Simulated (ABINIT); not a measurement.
# TePd (P6_3/mmc) in ABINIT: equation of state

Aim: energy against volume of TePd in PBEsol, for its equilibrium volume and stiffness.

Program: ABINIT 10.8.3 (patched build). These are calculated values, not measurements. Logs are shortened: lines on timing, memory, paths and dates and some standing lists are left out, and cuts for length are marked. The log counts tension as positive stress, the text compression.

### 1 Starting point

It takes space group P6_3/mmc (No. 194, hexagonal). Conventional cell: a = 4.152 Å, b = 4.152 Å, c = 5.672 Å, α = 90.00°, β = 90.00°, γ = 120.00°. Te (site symmetry -6m2) is surrounded by 6 Pd at 2.79 Å. Pd (site symmetry -3m) has 6 Te at 2.79 Å and 2 Pd at 2.84 Å as nearest neighbours.

### 2 Equation of state, PBEsol

Contents of run.abi:

```
# Datasets: one volume each
ndtset 7
getwfk -1
scalecart1 3*0.9795861087
scalecart2 3*0.9864848297
scalecart3 3*0.9932883884
scalecart4 3*1.0000000000
scalecart5 3*1.0066227096
scalecart6 3*1.0131594038
scalecart7 3*1.0196128224

# Pseudopotentials
pp_dirpath "./"
pseudos "Te.upf, Pd.upf"

# Structure
acell 3*1.0 Angstrom
rprim
     4.1521000000     0.0000000000     0.0000000000
    -2.0760500000     3.5958240791     0.0000000000
     0.0000000000     0.0000000000     5.6719000000
ntypat 2
znucl 52 46
natom 4
typat 1 1 2 2
xred
     0.6666666667     0.3333333333     0.7500000000
     0.3333333333     0.6666666667     0.2500000000
     0.0000000000     0.0000000000     0.5000000000
     0.0000000000     0.0000000000     0.0000000000

# Plane-wave basis
ecut 1115.666836 eV

# k points
kptopt 1
ngkpt 7 7 5
nshiftk 1
shiftk 0.0 0.0 0.0

# Exchange and correlation
ixc -116133

# Bands and occupations
nband 41
occopt 3
tsmear 0.00183747

# SCF cycle
nstep 100
tolvrs 1.0e-10

# Output
iomode 3
prtwf 1
prtden 0
prteig 0
prtebands 0
enunit 1
```

Potentials or basis: PseudoDojo NC SR PBEsol v0.4.1 standard.

Run with:

```
$ abinit run.abi > log 2>&1
```

run.abo:

```text
.Version 10.8.3 of ABINIT
 DATASET    1 : space group P6_3/m m c (#194); Bravais hP (primitive hexag.)
================================================================================
 Values of the parameters that define the memory need for DATASET  1.
     intxc =       0    ionmov =       0      iscf =       7    lmnmax =       6
     lnmax =       6     mgfft =      64  mpssoang =       3    mqgrid =    3027
     natom =       4  nloc_mem =       1    nspden =       1   nspinor =       1
    nsppol =       1      nsym =      24    n1xccc =    2501    ntypat =       2
    occopt =       3   xclevel =       2
       mpw =        6761          nfft =      147456          nkpt =          24
================================================================================
================================================================================
[... 61 lines left out ...]
 DATASET    7 : space group P6_3/m m c (#194); Bravais hP (primitive hexag.)
================================================================================
 Values of the parameters that define the memory need for DATASET  7.
     intxc =       0    ionmov =       0      iscf =       7    lmnmax =       6
     lnmax =       6     mgfft =      64  mpssoang =       3    mqgrid =    3151
     natom =       4  nloc_mem =       1    nspden =       1   nspinor =       1
    nsppol =       1      nsym =      24    n1xccc =    2501    ntypat =       2
    occopt =       3   xclevel =       2
       mpw =        7628          nfft =      147456          nkpt =          24
================================================================================
================================================================================

--------------------------------------------------------------------------------
------------- Echo of variables that govern the present computation ------------
--------------------------------------------------------------------------------
 -outvars: echo values of preprocessed input variables --------
            acell      1.8897261259E+00  1.8897261259E+00  1.8897261259E+00 Bohr
              amu      1.27600000E+02  1.06420000E+02
             ecut      4.10000000E+01 Hartree
           enunit           1
           getwfk          -1
              ixc     -116133
           jdtset        1    2    3    4    5    6    7
         kptrlatt        7    0    0      0    7    0      0    0    5
          kptrlen1     5.24976732E+01
          kptrlen2     5.28673873E+01
          kptrlen3     5.32320015E+01
          kptrlen4     5.35916881E+01
          kptrlen5     5.39466103E+01
          kptrlen6     5.42969227E+01
          kptrlen7     5.46427723E+01
            natom           4
            nband          41
           ndtset           7
            ngfft          48      48      64
             nkpt          24
            nstep         100
             nsym          24
           ntypat           2
           occopt           3
           prtden           0
        prtebands           0
           prteig           0
            rprim1     4.0673394819E+00  0.0000000000E+00  0.0000000000E+00
                      -2.0336697410E+00  3.5224193172E+00  0.0000000000E+00
                       0.0000000000E+00  0.0000000000E+00  5.5561144499E+00
            rprim2     4.0959836614E+00  0.0000000000E+00  0.0000000000E+00
                      -2.0479918307E+00  3.5472259043E+00  0.0000000000E+00
                       0.0000000000E+00  0.0000000000E+00  5.5952433056E+00
            rprim3     4.1242327175E+00  0.0000000000E+00  0.0000000000E+00
                      -2.0621163587E+00  3.5716903045E+00  0.0000000000E+00
                       0.0000000000E+00  0.0000000000E+00  5.6338324102E+00
            rprim4     4.1521000000E+00  0.0000000000E+00  0.0000000000E+00
                      -2.0760500000E+00  3.5958240791E+00  0.0000000000E+00
                       0.0000000000E+00  0.0000000000E+00  5.6719000000E+00
            rprim5     4.1795981525E+00  0.0000000000E+00  0.0000000000E+00
                      -2.0897990763E+00  3.6196381777E+00  0.0000000000E+00
                       0.0000000000E+00  0.0000000000E+00  5.7094633466E+00
            rprim6     4.2067391605E+00  0.0000000000E+00  0.0000000000E+00
                      -2.1033695803E+00  3.6431429802E+00  0.0000000000E+00
                       0.0000000000E+00  0.0000000000E+00  5.7465388224E+00
            rprim7     4.2335343999E+00  0.0000000000E+00  0.0000000000E+00
                      -2.1167671999E+00  3.6663483381E+00  0.0000000000E+00
                       0.0000000000E+00  0.0000000000E+00  5.7831419674E+00
          spgroup         194
           tolvrs      1.00000000E-10
           tsmear      1.83747000E-03 Hartree
            typat      1  1  2  2
           xangst1     2.0336697410E+00  1.1741397724E+00  4.1670858375E+00
                       3.2562810868E-16  2.3482795448E+00  1.3890286125E+00
                       1.5052179806E-16 -1.3035570095E-16  2.7780572250E+00
                       1.5052179806E-16 -1.3035570095E-16  0.0000000000E+00
           xangst2     2.0479918307E+00  1.1824086348E+00  4.1964324792E+00
                       9.6135245043E-17  2.3648172695E+00  1.3988108264E+00
                       0.0000000000E+00  0.0000000000E+00  2.7976216528E+00
                       0.0000000000E+00  0.0000000000E+00  6.2119679462E-16
           xangst3     2.0621163587E+00  1.1905634348E+00  4.2253743076E+00
                      -5.2207348113E-16  2.3811268697E+00  1.4084581025E+00
                      -2.2894090609E-16 -3.9653728129E-16  2.8169162051E+00
                      -2.2894090609E-16 -3.9653728129E-16 -2.3455539220E-16
           xangst4     2.0760500000E+00  1.1986080264E+00  4.2539250000E+00
                       1.0532755972E-17  2.3972160527E+00  1.4179750000E+00
                      -3.0731713470E-16 -1.3307222284E-16  2.8359500000E+00
                      -3.0731713470E-16 -1.3307222284E-16  0.0000000000E+00
           xangst5     2.0897990763E+00  1.2065460592E+00  4.2820975099E+00
[... 24 lines left out ...]
                       1.9904024139E-17  4.5300818043E+00  2.6795844034E+00
                      -5.8074521839E-16 -2.5147005613E-16  5.3591688068E+00
                      -5.8074521839E-16 -2.5147005613E-16  0.0000000000E+00
            xcart5     3.9491479123E+00  2.2800416103E+00  8.0919915382E+00
                       5.9964656761E-16  4.5600832205E+00  2.6973305127E+00
                       2.1922174700E-16  1.2656773464E-16  5.3946610255E+00
                       2.1922174700E-16  1.2656773464E-16  1.1978553761E-15
            xcart6     3.9747924483E+00  2.2948474900E+00  8.1445384097E+00
                      -1.4149966894E-16  4.5896949800E+00  2.7148461366E+00
                       7.3548434903E-17 -6.3694813035E-16  5.4296922731E+00
                       7.3548434903E-17 -6.3694813035E-16  1.5070423446E-16
            xcart7     4.0001102802E+00  2.3094647471E+00  8.1964158492E+00
                      -5.9215975834E-16  4.6189294942E+00  2.7321386164E+00
                      -7.4016908902E-17 -6.4100523419E-16  5.4642772328E+00
                      -7.4016908902E-17 -6.4100523419E-16 -4.5499247976E-16
             xred      6.6666666667E-01  3.3333333333E-01  7.5000000000E-01
                       3.3333333333E-01  6.6666666667E-01  2.5000000000E-01
                       1.8503717077E-17 -3.7007434154E-17  5.0000000000E-01
                       1.8503717077E-17 -3.7007434154E-17  0.0000000000E+00
            znucl       52.00000   46.00000

================================================================================

 chkinp: Checking input parameters for consistency, jdtset=   1.

 chkinp: Checking input parameters for consistency, jdtset=   2.
[... 37 lines left out ...]
- pspini: atom type   2  psp file is ./Pd.upf
12 -116133 2 -1 1238                          pspcod,pspxc,lmax,lloc,mmax
     nproj     2     2     2

   8.56791880E+03                                ecore*ucvol(ha*bohr**3)
--------------------------------------------------------------------------------

================================================================================

--- !BeginCycle
iteration_state: {dtset: 1, }
solver: {iscf: 7, nstep: 100, nline: 4, wfoptalg: 0, }
tolerances: {tolvrs: 1.00E-10, }
...
[... 1193 lines left out ...]
-Cartesian components of stress tensor (GPa)         [Pressure= -6.0885E+00 GPa]
- sigma(1 1)=  5.86816636E+00  sigma(3 2)=  0.00000000E+00
- sigma(2 2)=  5.86816634E+00  sigma(3 1)=  0.00000000E+00
- sigma(3 3)=  6.52926883E+00  sigma(2 1)=  0.00000000E+00

== END DATASET(S) ==============================================================
================================================================================

 -outvars: echo values of variables after computation  --------
            acell      1.8897261259E+00  1.8897261259E+00  1.8897261259E+00 Bohr
           etotal1    -4.7913183659E+02
           etotal2    -4.7913433255E+02
           etotal3    -4.7913568760E+02
           etotal4    -4.7913603259E+02
           etotal5    -4.7913548437E+02
           etotal6    -4.7913414672E+02
           etotal7    -4.7913211195E+02
            fcart1     1.3999274010E-28  8.0903853849E-29 -0.0000000000E+00
                       1.3999274010E-28  8.0903853849E-29 -0.0000000000E+00
                      -1.3999274010E-28 -8.0745838509E-29 -0.0000000000E+00
                      -1.3999274010E-28 -8.1061869188E-29 -0.0000000000E+00
            fcart2     3.3972076701E-32 -5.8841362884E-32  1.9895338024E-31
                       3.3972076701E-32 -5.8841362884E-32 -1.9895338024E-31
                       3.0574869031E-31  7.2571014223E-31 -0.0000000000E+00
                      -3.7369284371E-31 -6.0802741647E-31 -0.0000000000E+00
            fcart3     6.9098258308E-29 -2.7925728624E-28 -1.0867485369E-30
                      -2.0729477492E-28  1.9946949017E-28  8.8915789382E-31
[... 66 lines left out ...]
                       1.0532755972E-17  2.3972160527E+00  1.4179750000E+00
                      -3.0731713470E-16 -1.3307222284E-16  2.8359500000E+00
                      -3.0731713470E-16 -1.3307222284E-16  0.0000000000E+00
           xangst5     2.0897990763E+00  1.2065460592E+00  4.2820975099E+00
                       3.1731929796E-16  2.4130921185E+00  1.4273658366E+00
                       1.1600715257E-16  6.6976760762E-17  2.8547316733E+00
                       1.1600715257E-16  6.6976760762E-17  6.3387776656E-16
           xangst6     2.1033695803E+00  1.2143809934E+00  4.3099041168E+00
                      -7.4878400101E-17  2.4287619868E+00  1.4366347056E+00
                       3.8920155622E-17 -3.3705843488E-16  2.8732694112E+00
                       3.8920155622E-17 -3.3705843488E-16  7.9749246407E-17
           xangst7     2.1167671999E+00  1.2221161127E+00  4.3373564755E+00
                      -3.1335744911E-16  2.4442322254E+00  1.4457854918E+00
                      -3.9168061386E-17 -3.3920536178E-16  2.8915709837E+00
                      -3.9168061386E-17 -3.3920536178E-16 -2.4077165126E-16
             xred      6.6666666667E-01  3.3333333333E-01  7.5000000000E-01
                       3.3333333333E-01  6.6666666667E-01  2.5000000000E-01
                       1.8503717077E-17 -3.7007434154E-17  5.0000000000E-01
                       1.8503717077E-17 -3.7007434154E-17  0.0000000000E+00
 Calculation completed.
```

Run time: 33 min. Hardware: 1 thread of Arm Neoverse V1, shared host; peak memory 0.24 GiB.

What came out:

```
Equilibrium volume                        : 21.11 Å³/atom
Bulk modulus at fixed shape and positions : 116 GPa
Pressure derivative of the bulk modulus   : 5.1
```

Energy against volume, from the lowest point:
```tsv
volume (Å³/atom)	energy (meV/atom)
19.900	28.54
20.324	11.57
20.747	2.35
21.171	0.00
21.594	3.73
22.018	12.83
22.441	26.67
```

Caveat: pressures at fixed basis lie under the slope of the energies; the cell was scaled at fixed shape and fractional positions, which overstates the stiffness of a crystal with free parameters, most of all of layers and chains. The run has no spin-orbit coupling, so splittings on Te are missing.
